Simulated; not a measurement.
Here is a calculation.

The input input.yaml:

```yaml
crystal:
  lattice:
    - [1.825, -5.5, 0.0]
    - [1.825, 5.5, 0.0]
    - [0.0, 0.0, 4.47]
  atoms:
    - { symbol: As, position: [0.39, 0.61, 0.56] }
    - { symbol: As, position: [0.89, 0.11, 0.94] }
    - { symbol: As, position: [0.61, 0.39, 0.44] }
    - { symbol: As, position: [0.11, 0.89, 0.06] }
kpoints:
  mp_grid: { grid: [8, 8, 6] }
  band_path:
    path:
      - [0.0, 0.0, 0.0]
      - [0.2775258264, 0.2775258264, 0.0]
      - [0.0, 0.5, 0.0]
      - [0.0, 0.5, 0.5]
      - [0.2775258264, 0.2775258264, 0.5]
      - [0.0, 0.0, 0.5]
      - [0.0, 0.0, 0.0]
      - [-0.5, 0.5, 0.0]
    npoints: 6
scf:
  occupations: { method: fermi_dirac, width: 0.05 }
hamiltonian:
  xc: r2scan
  pseudopotentials: { kind: all_electron, lapw: { basis_error: 0.002 } }
output:
  forces: true
  stress: true
  eigenvalues: true
```

Potentials or basis: all-electron LAPW, scalar-relativistic.

Launch:

```sh
$ dft run input.yaml --threads 2 --pin off --max-ram 6144MiB --backend cpu --events-out ev --progress --plain --runs-dir out
```

Estimate the largest force.

0.379 eV/Å.

Estimate the pressure.

1.4 GPa.

Forces on the atoms (eV/Å):
```
As   0.000 -0.146  0.349
As   0.000 -0.146 -0.349
As   0.000  0.146 -0.349
As   0.000  0.146  0.349
```

Caveat: the mesh misses the band edges, which the band path finds closer together.

A run of the r2SCAN band structure behind this (4 atoms in its input) took 1.8 min of wall time on 2 threads of Arm Neoverse N1, with a peak memory of 0.79 GiB. The host was shared, so the time is rough. The program was a development build.
